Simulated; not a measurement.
# TeO2: a single-point run

Wanted: field gradients for TeO2.

Program: an electronic-structure code. Level of theory: DFT, PBE, plane-wave PAW, default files, scalar-relativistic. These are calculated values, not measurements.

### Step 1. The system as given

It takes space group P4_12_12 (No. 92, tetragonal). Conventional cell: a = 4.812 Å, b = 4.812 Å, c = 7.616 Å, α = 90.00°, β = 90.00°, γ = 90.00°. Te (site symmetry 2) is surrounded by 4 O at 1.90 to 2.08 Å. Around O (site symmetry 1) lie 2 Te at 1.90 to 2.08 Å.

Coordinates:

```
Te O
1.0
     4.81220    0.00000    0.00000
     0.00000    4.81220    0.00000
     0.00000    0.00000    7.61570
Te O
4 8
Cartesian
  0.1343 0.1343 0.0000
  2.2718 2.5404 1.9039
  4.6779 4.6779 3.8079
  2.5404 2.2718 5.7118
  0.6978 1.2608 1.4241
  1.1453 3.1039 3.3281
  4.1144 3.5514 5.2320
  3.6669 1.7083 7.1359
  3.1039 1.1453 4.2876
  3.5514 4.1144 2.3837
  1.7083 3.6669 0.4798
  1.2608 0.6978 6.1916
```

### Step 2. The calculation

input.yaml

```yaml
crystal:
  lattice:
    - [4.8122, 0.0, 0.0]
    - [0.0, 4.8122, 0.0]
    - [0.0, 0.0, 7.6157]
  atoms:
    - { symbol: Te, position: [0.0279, 0.0279, 0.0] }
    - { symbol: Te, position: [0.4721, 0.5279, 0.25] }
    - { symbol: Te, position: [0.9721, 0.9721, 0.5] }
    - { symbol: Te, position: [0.5279, 0.4721, 0.75] }
    - { symbol: O, position: [0.145, 0.262, 0.187] }
    - { symbol: O, position: [0.238, 0.645, 0.437] }
    - { symbol: O, position: [0.855, 0.738, 0.687] }
    - { symbol: O, position: [0.762, 0.355, 0.937] }
    - { symbol: O, position: [0.645, 0.238, 0.563] }
    - { symbol: O, position: [0.738, 0.855, 0.313] }
    - { symbol: O, position: [0.355, 0.762, 0.063] }
    - { symbol: O, position: [0.262, 0.145, 0.813] }
kpoints:
  mp_grid: { grid: [4, 4, 3] }
scf:
  occupations: { method: fermi_dirac, width: 0.02 }
  convergence: { dr2_threshold: 1.0e-16 }
  max_iter: 75
hamiltonian:
  xc: pbe
  pseudopotentials: { kind: paw }
output:
  forces: true
  stress: true
  populations: true
  efg: { quadrupole_moments_barn: { O: -0.02558 }, contact_densities: true }
```

Started as:

```bash
$ dft run input.yaml --threads 1 --pin off --max-ram 2560MiB --backend cpu --events-out ev --progress --plain --runs-dir out
```

Output, shortened:

```text
Warning: RAYON_NUM_THREADS=1 ignored (pool sized by the plan → 1); use --threads N
Te: output.efg is read without spin–orbit coupling, which moves field gradients at and beside such atoms by some per cent and up to a factor of two; PAW files take it under magnetization.noncollinear and magnetization.spin_orbit
[...]
Pseudopotentials: kind: paw
Pseudopotential: Te, paw, valence charge 16, recommended cutoff 420 eV (normal), Te.paw
Pseudopotential: O, paw, valence charge 6, recommended cutoff 420 eV (normal), O.paw
Functional definition: PBE
[...]
Crystal: 12 atoms, lattice volume = 176.359 Å³
Basis set: ecut = 420 eV, 3421 PW (Γ), exchange–correlation on 72×72×108 points (8 copies of the dense FFT grid, shifted against one another)
Bands: 68, of which v1, the nominal top of the filled ones, is band 56 counted from 1 (55 counted from 0)
Symmetry: 8 space group operations
Space group: P41212 (ITA 92), of the structure as read, at distance tolerance 5.6e-5 Å
k-points: 12 of 48
[...]
SCF iter   1: F=—  HF=-32450.990864 eV  |F-HF|=—  |Δ(HF+E_count)|=         —  Δρ=2.53e-3  dr2=4.38e-3  ethr=1.77e-3  ⟨swp⟩=6.1  Hψ=3309  notcnv=0
[...]
SCF iter  14: F=-32450.994829 eV  HF=-32450.994829 eV  |F-HF|=7.28e-12  |Δ(HF+E_count)|=    0.00e0  Δρ=1.51e-10  dr2=3.86e-17  ethr=1.00e-12  ⟨swp⟩=7.3  Hψ=2264  notcnv=0
[...]
SCF converged after 14 iterations
Free energy (F): -32450.994829 eV
[...]
E sigma→0 (E₀):  -32450.994829 eV
Fermi energy:    9.675200 eV
[...]
        0.000000       0.000000       5.806184
  P = ⅓ Tr σ = 7.0404 GPa (70.404 kbar)
--- PAW observables at the nuclei: V_zz in 10²¹ V/m², potentials from the cell's mean, atoms counted from 1 ---
[...]
            electrostatic potential = -8645.987760 V   contact ρ = 1468820.735746 e/Å³
[...]
            electrostatic potential = -8645.987760 V   contact ρ = 1468820.735746 e/Å³
[...]
            electrostatic potential = -8645.987760 V   contact ρ = 1468820.735746 e/Å³
[...]
            electrostatic potential = -8645.987760 V   contact ρ = 1468820.735746 e/Å³
[...]
            electrostatic potential = -624.905349 V   contact ρ = 2158.999391 e/Å³
[...]
            electrostatic potential = -624.905349 V   contact ρ = 2158.999391 e/Å³
[...]
            electrostatic potential = -624.905349 V   contact ρ = 2158.999391 e/Å³
[...]
            electrostatic potential = -624.905349 V   contact ρ = 2158.999391 e/Å³
[...]
            electrostatic potential = -624.905349 V   contact ρ = 2158.999391 e/Å³
[...]
            electrostatic potential = -624.905349 V   contact ρ = 2158.999391 e/Å³
[...]
            electrostatic potential = -624.905349 V   contact ρ = 2158.999391 e/Å³
[...]
            electrostatic potential = -624.905349 V   contact ρ = 2158.999391 e/Å³
--- Band table (eV; the first three rows and the last of 12) ---
[...]
--- Löwdin populations: 12 sites ---
  site symbol       q [e]
     0     Te     14.0514
     1     Te     14.0514
     2     Te     14.0514
     3     Te     14.0514
     4      O      6.8702
     5      O      6.8702
     6      O      6.8702
     7      O      6.8702
     8      O      6.8702
     9      O      6.8702
    10      O      6.8702
    11      O      6.8702
  spilling = 0.007434 (of n_electrons = 112.000000)
```

It took 22 s on 1 thread of Arm Neoverse V2, shared host; peak memory 0.44 GiB.

### Step 3. Can this be trusted?

The program finished normally, with warnings (gradients without spin orbit). That alone doesn't make the input a sound one.

Look at the input: scf.convergence.dr2_threshold is 1.0e-16. What could go wrong: threshold needlessly tight. Once met, so tight a threshold does no harm; it costs cycles.

The test: delete scf.convergence.dr2_threshold (the default then holds).

### Step 4. Second run, to compare

Besides the cure, the input differs in scf.max_iter.

Edit input.yaml of step 2 so:

```diff
@@ -22,4 +22,2 @@
   occupations: { method: fermi_dirac, width: 0.02 }
-  convergence: { dr2_threshold: 1.0e-16 }
-  max_iter: 75
 hamiltonian:
```

Started as:

```bash
$ dft run input.yaml --threads 1 --pin off --max-ram 2560MiB --backend cpu --events-out ev --progress --plain --runs-dir out
```

Excerpt of the output:

```text
[...]
Basis set: ecut = 420 eV, 3421 PW (Γ), exchange–correlation on 72×72×108 points (8 copies of the dense FFT grid, shifted against one another)
[...]
k-points: 12 of 48
[...]
SCF iter   1: F=—  HF=-32450.990864 eV  |F-HF|=—  |Δ(HF+E_count)|=         —  Δρ=2.53e-3  dr2=4.38e-3  ethr=1.77e-3  ⟨swp⟩=6.1  Hψ=3309  notcnv=0
preconditioner: auto → Resta (q_TF=auto, 2.529 Å⁻¹)  ε∞=4.5  [insulator: Δε(μ)=2.993 eV  Ē_g=12.678 eV  σ=0.020 eV  W_gap=1.00  n_scr=46 (ndim 8)  ℏωp=23.7 eV  f_vac=0.055  D(μ)=0.00/eV (n_scr^D=0)  ε∞_Penn≈4.5]
SCF iter   2: F=—  HF=-32450.992746 eV  |F-HF|=—  |Δ(HF+E_count)|=   1.88e-3  Δρ=1.30e-3  dr2=1.28e-3  ethr=3.91e-6  ⟨swp⟩=2.8  Hψ=1816  notcnv=0  defer=84
[...]
SCF iter   6: F=—  HF=-32450.994829 eV  |F-HF|=—  |Δ(HF+E_count)|=   4.29e-6  Δρ=1.88e-5  dr2=5.48e-7  ethr=8.04e-9  ⟨swp⟩=3.0  Hψ=1404  notcnv=0  defer=84
SCF iter   7: F=-32450.994829 eV  HF=-32450.994829 eV  |F-HF|=4.35e-9  |Δ(HF+E_count)|=   4.32e-7  Δρ=5.57e-6  dr2=3.89e-8  ethr=8.93e-11  ⟨swp⟩=10.3  Hψ=3546  notcnv=0
[...]
SCF converged after 7 iterations
Free energy (F): -32450.994829 eV
[...]
E sigma→0 (E₀):  -32450.994829 eV
Fermi energy:    9.675258 eV
[...]
  P = ⅓ Tr σ = 7.0404 GPa (70.404 kbar)
[...]
```

Wall time 15 s (1 thread of Arm Neoverse V2, shared host); peak memory 0.44 GiB.

Like atoms gathered into sites:

| site | atoms | first shell | V_zz (10²¹ V/m²) | η | C_Q (MHz) |
| --- | --- | --- | --- | --- | --- |
| Te | 1, 2, 3, 4 | 4 O at 1.90–2.08 Å | -43.8 | 0.27 | – |
| O | 5, 6, 7, 8, … | 2 Te at 1.90–2.08 Å, angle 139° | 12.51 | 0.47 | -7.74 (¹⁷O) |

Conventions: |V_zz| ≥ |V_yy| ≥ |V_xx|, η = (V_xx − V_yy)/V_zz, C_Q = eQV_zz/h. Nuclear quadrupole moments: year-2017 set (Pyykkö). A dash under C_Q marks elements without a common quadrupolar isotope.

| run | ending | energy change | pressure (GPa) | gap (eV) | force (eV/Å) | cycles | time |
| --- | --- | --- | --- | --- | --- | --- | --- |
| first try | converged | 0.0 meV/atom | 7.0 | 2.99 | 0.52 | 14 | 22 s |
| second try | converged | 0 | 7.0 | 2.99 | 0.52 | 7 | 15 s |

### Step 5. Results

| quantity | value |
| --- | --- |
| first try | converged, 14 SCF cycles |
| setting under test | dr2_threshold 1.0e-16 |
| second try | converged, 7 SCF cycles |
| energy (zero set by the potentials) | -32450.9948 eV |
| pressure | 7.04 GPa |
| gap on the mesh | 2.99 eV |
| largest force | 0.525 eV/Å |
| largest V_zz in size | 43.8 × 10²¹ V/m² at Te |

**Reading.** Both runs end at the same energy: the doubtful setting did not spoil the result here, but it cost 14 cycles against 7. The largest force in the second run is 0.525 eV/Å, so the atoms are not at their relaxed places.

These are semilocal Kohn-Sham gaps, which aren't the measured quantity. Such gaps usually fall short of the measured ones; spin-orbit coupling, left out here, narrows gaps with Te, so the two errors partly cancel.
